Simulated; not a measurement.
Crystal: KMnF3.

```
CELL_PARAMETERS angstrom
4.18930 0.00000 0.00000
0.00000 4.18930 0.00000
0.00000 0.00000 4.18930
ATOMIC_POSITIONS crystal
Mn 0.00000 0.00000 0.00000
K 0.50000 0.50000 0.50000
F 0.00000 0.00000 0.50000
F 0.00000 0.50000 0.00000
F 0.50000 0.00000 0.00000
```

| Property | Result |
| --- | --- |
| Program | unnamed code |
| Task | single point |
| Functional | PBE |
| Potentials or basis | built-in PAW |
| Cutoff | 420 eV (not typed: the program's choice for these potentials) |
| k mesh | 6 × 6 × 6 |
| Occupations | fermi-dirac, width 0.05 eV |
| Spin | collinear spin, ferromagnetic start |
| Starting moments | [4.0, 0.0, 0.0, 0.0, 0.0] μB |

On this cell: pressure 3.1 GPa; largest force zero by symmetry; net moment 5.00 μB per cell; site moments Mn +4.16; K +0.00; F +0.08 μB; band gap on the k mesh 1.24 eV, indirect (least direct gap 2.03 eV).

The same run follows on a disturbed copy (atoms moved at random, drawn with an rms of 0.05 Å):

```
Mn K F
1.0
     4.18930    0.00000    0.00000
     0.00000    4.18930    0.00000
     0.00000    0.00000    4.18930
Mn K F
1 1 3
Direct
  0.00230 0.99593 0.00703
  0.50119 0.49799 0.50639
  0.99631 0.00010 0.50477
  0.99040 0.50142 0.00030
  0.49345 0.99289 0.99898
```

Q: What does the disturbed cell give?

A: The energy moves by +1.6 meV/atom; pressure 3.1 GPa; largest force 0.284 eV/Å; net moment 5.00 μB per cell; site moments Mn +4.12; K +0.00; F +0.08 μB; band gap on the k mesh 1.24 eV, indirect (least direct gap 2.04 eV).

Forces in eV/Å, atoms in the order of the input:
```
Mn  -0.234  0.148 -0.061
K   -0.002 -0.005  0.002
F   -0.008  0.018 -0.002
F    0.010 -0.201  0.029
F    0.234  0.040  0.032
```

Stress tensor (GPa, compression positive):
```
 3.22  0.00 -0.01
 0.00  3.10  0.01
-0.01  0.01  3.08
```

Caveats: a cell with one magnetic atom can't hold antiferromagnetic order, which such compounds often take.

A k mesh can miss the band edges.

Of two timed runs behind this (PBE single point; inputs of 5 atoms), the shorter needed 3.6 s of wall time and the longer 45 s, on 2 threads of Arm Neoverse V2. Launch command: `dft run input.yaml --threads 2 --pin off --max-ram 5120MiB --backend cpu --events-out ev --progress --plain --runs-dir out`. The hosts were shared, so the times are rough. The program was a development build.
